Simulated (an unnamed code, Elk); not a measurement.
MgSc: near-edge spectrum at the Mg K edge

```yaml
crystal:
  lattice:
    - [3.59645, 0.00000, 0.00000]
    - [0.00000, 3.59645, 0.00000]
    - [0.00000, 0.00000, 3.59645]
  atoms:
    - { symbol: Mg, position: [0.00000, 0.00000, 0.00000] }
    - { symbol: Sc, position: [0.50000, 0.50000, 0.50000] }
```

Atoms are numbered in the order listed.

The conventional cell has a = 3.596 Å, b = 3.596 Å, c = 3.596 Å, α = 90.00°, β = 90.00°, γ = 90.00°. Mg (atom 1) has 8 Sc at 3.11 Å as nearest neighbours. Around Sc (atom 2) lie 8 Mg at 3.11 Å.

Structure from Materials Project entry mp-1174 (possibly hypothetical), not relaxed further.

Spin polarisation is left out, and whether a magnetic state lies lower isn't shown here.

Computed with DFT, PBE, all-electron APW+lo, Dirac cores, scalar-relativistic bands (Elk 11.2.3 with local patches).

Settings: a Γ-centred 8×8×8 k mesh, Fermi–Dirac smearing of 0.272 eV, R·Kmax = 8 on the mean sphere radius, lmax = 10, no spin polarisation; Elk's stock basis has no local orbital for empty d or f shells, so empty levels can lie too high; the unnamed code's LAPW agrees with Elk's plain run of this crystal in finding no gap (where the two part, Elk's levels and gaps are left out).

The Mg 1s shell is put among the bands by a local orbital, and Im ε is summed over dipole transitions between independent particles: no core hole and no many-body shifts, Lorentzian width 0.27 eV, then smoothed by a Gaussian of σ = 0.45 eV. The mean is that of the xx, yy and zz components. Energies count from the threshold (the core level to the lowest empty state), 1255 eV on the Kohn–Sham scale; measured edges lie higher. Heights depend on the basis, and the smearing of the occupations adds weight just under the threshold. Peak positions grow less certain, by 1 to 2 eV, past some 12 eV over an onset, and fine ripples come from the finite k mesh.

Problem. Where do the distinct peaks (prominence of 5 units or more within the range shown) of the orientation-averaged spectrum lie (height, with the largest as 100)?

Solution. 1.4 eV (29), 7.3 eV (79), 11.2 eV (100), 13.6 eV (80).

Problem. Tabulate the spectrum, scaled to 100 at the maximum of the mean.

Solution. 
```
E − threshold (eV)  mean
              -1.5     4
              -0.8    10
              -0.2    19
               0.4    23
               1.1    28
               1.7    27
               2.4    17
               3.0    18
               3.6    26
               4.3    30
               4.9    39
               5.5    51
               6.2    62
               6.8    76
               7.4    78
               8.1    69
               8.7    66
               9.3    74
              10.0    72
              10.6    82
              11.2   100
              11.9    83
              12.5    72
              13.1    77
              13.8    79
              14.4    70
              15.1    60
              15.7    48
              16.3    46
              17.0    51
              17.6    55
```

Wall time with 2 atoms in the input: unnamed code, 5.5 s, on one thread (processor not recorded). The unnamed code was a development build.
